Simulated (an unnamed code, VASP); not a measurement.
**CsI in VASP and in the unnamed code**

```
Cs I
1.0
     0.00000    3.90508    3.90508
     3.90508    0.00000    3.90508
     3.90508    3.90508    0.00000
Cs I
1 1
Direct
  0.00000 0.00000 0.00000
  0.50000 0.50000 0.50000
```

The cell comes from a database or a generator and needn't be the stable form of this composition.

Alike in both runs: task relaxation of cell and atoms; functional RPBE; k mesh 6 × 6 × 6; occupations fermi-dirac, width 0.05 eV; no spin polarisation.

|  | VASP | unnamed code |
| --- | --- | --- |
| version | VASP 6.6.1 | unnamed code |
| potentials or method | VASP PAW PBE potentials, release 64 (Cs_sv, I) | unnamed-code PAW |
| plane-wave cutoff (eV) | 600 | 420 |
| valence electrons in the cell | 16 | 26 |

```tsv
	VASP	unnamed code	unnamed code less VASP
gap on the k mesh at the Fermi level, each at its own relaxed structure (eV)	3.92	3.93	+0.016
relaxed volume (Å³/atom)	67.49	67.23	-0.258
relaxed cell length with the largest relative difference (Å)	5.758	5.750	-0.0073
energy change over the relaxation (meV/atom)	-23	-22	+0.7
```

The two sets of potentials don't hold the same shells in valence.

Caveats: spin-orbit coupling is left out, which moves the levels of the heavy elements; the PAW data sets were made with another functional, which shifts forces and pressure a little (VASP); the plane-wave basis is chosen anew once the cell has moved, so the energies of steps on either side of that aren't comparable (unnamed code); the PAW data sets come from PBE, with cores solved anew for the run's functional, which leaves a small shift of forces and pressure (unnamed code). A k mesh can miss the band edges.

How long it took:

|  | VASP | unnamed code |
| --- | --- | --- |
| wall time | not given | 7.2 s |
| run on | 1 core | 2 threads |
| processor | Intel Xeon Platinum 8375C (Ice Lake) | Arm Neoverse V2 |
| launch command | `mpirun -np 1 vasp_std > vasp.out` | `dft run input.yaml --threads 2 --pin off --max-ram 5632MiB --backend cpu --events-out ev --progress --plain --runs-dir out` |

Each time is that of a single run on a shared host, so it is rough. The unnamed code's time covers its whole relaxation, of 5 steps. The unnamed code was a development build.
